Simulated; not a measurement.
# Trial inputs on Hg

The reference input for the program (plane-wave DFT with PAW):

```yaml
crystal:
  lattice:
    - [2.2339762741, -2.0458582601, 0.0]
    - [2.2339762741, 2.0458582601, 0.0]
    - [-0.3487351701, 0.0, 3.0398006871]
  atoms:
    - { symbol: Hg, position: [0.5, 0.5, 0.5] }
basis:
  ecutwfc: 420
kpoints:
  mp_grid: { grid: [6, 6, 6] }
hamiltonian:
  xc: pbe
scf:
  occupations: { method: gaussian, width: 0.1 }
output:
  forces: true
  stress: true
  eigenvalues: true
```

Command:

```bash
dft run input.yaml --threads 1 --pin off --max-ram 1331MiB --backend cpu --events-out ev --progress --plain --runs-dir out
```

The run converges in 6 SCF iterations on 68 irreducible k-points: pressure 0.43 GPa, no gap.

Settings here are deliberately varied, not converged. Each trial's input is given as a difference from the reference's; energies are extrapolated to zero smearing where there is one, and pressure is positive in compression. Charged cells sit in a uniform background, and their pressures hang on that convention.

Trial 1:

```diff
+total_charge: -1
 basis:
-  ecutwfc: 420
+  ecutwfc: 540
 kpoints:
-  mp_grid: { grid: [6, 6, 6] }
+  mp_grid: { grid: [2, 2, 2] }
 hamiltonian:
-  xc: pbe
+  xc: revpbe
 scf:
+  mixing:
+    algorithm: anderson
+    preconditioner: local_kerker
+    globalisation: backtrack
+  initial_density: { chi_scale: 0, normalization: atom }
+  max_iter: 56
+magnetization:
+  spin_polarized: true
+  initial_magnetization: 0.0
+  spin_locking: { lock_magnetization: hard }
```

The run converges in 11 SCF iterations on 6 irreducible k-points: pressure 26.56 GPa (with the neutralising background of the charged cell), no gap, cell moment 0.00 μB. It warns that no starting moments were given; that the state wasn't tested for a lower one; that the SCF threshold is loose for the stress.

Trial 2:

```diff
 kpoints:
+  band_path: { path: [[0, 0, 0], [0.5, 0, 0], [0.5, 0.5, 0.5]], npoints: 4 }
 scf:
+  mixing: { beta: 0.05, ndim: 20, globalisation: backtrack, q_tf: 0.56 }
+  initial_density: { chi_scale: 0, normalization: atom }
+  max_iter: 300
```

The run converges in 8 SCF iterations on 68 irreducible k-points: the reference's energy to 0.01 meV per atom, pressure 0.43 GPa, no gap.

Trial 3:

```diff
+total_charge: -0.5
 hamiltonian:
-  xc: pbe
+  xc: pbesol
 scf:
-  occupations: { method: gaussian, width: 0.1 }
+  occupations: { method: cold }
```

The run converges in 7 SCF iterations on 68 irreducible k-points: pressure 0.08 GPa (with the neutralising background of the charged cell), no gap.

Trial 4:

```diff
-basis:
-  ecutwfc: 420
+basis: {}
 kpoints:
+  band_path: { path: [[0, 0, 0], [0.5, 0, 0], [0.5, 0.5, 0.5]], npoints: 8 }
 scf:
-  occupations: { method: gaussian, width: 0.1 }
+  occupations: { method: fermi_dirac, width: "3000 K" }
```

The run converges in 6 SCF iterations on 68 irreducible k-points: energy 0.56 meV per atom below the reference, pressure 0.71 GPa, no gap.

Trial 5:

```diff
 kpoints:
-  mp_grid: { grid: [6, 6, 6] }
+  mp_grid: { grid: [4, 4, 4] }
 scf:
-  occupations: { method: gaussian, width: 0.1 }
+  occupations: { method: tetrahedron }
```

The run converges in 6 SCF iterations on 24 irreducible k-points: energy 64.8 meV per atom above the reference, pressure 7.31 GPa, no gap. It warns that the printed bands weren't solved further after the SCF; that forces and stress under tetrahedra may miss the energy's slope.

Trial 6:

```diff
 crystal:
   lattice:
-    - [2.2339762741, -2.0458582601, 0.0]
-    - [2.2339762741, 2.0458582601, 0.0]
-    - [-0.3487351701, 0.0, 3.0398006871]
+    - [2.2302467575, -2.0424427976, 0.0]
+    - [2.2302467575, 2.0424427976, 0.0]
+    - [-0.3481529734, 0.0, 3.0347258852]
 basis:
+  precision: mixed
 scf:
+  max_iter: 76
```

The program refuses the input:

```text
Error: YAML parse error: error: line 10 column 14: unknown variant `mixed`, expected one of auto, f64
```

Next try, with these keys changed back:

```diff
 basis:
-  precision: mixed
```

The run converges in 6 SCF iterations on 68 irreducible k-points: energy 0.45 meV per atom above the reference, pressure 0.61 GPa, no gap.

Wall-clock times, where recorded: revPBE single point, 2 s; PBE single point (5 runs), 1.6 to 4.3 s each; PBEsol single point, 4.4 s. They ran on one thread (processor not recorded). Each time covers all that its run computed. The program was a development build.
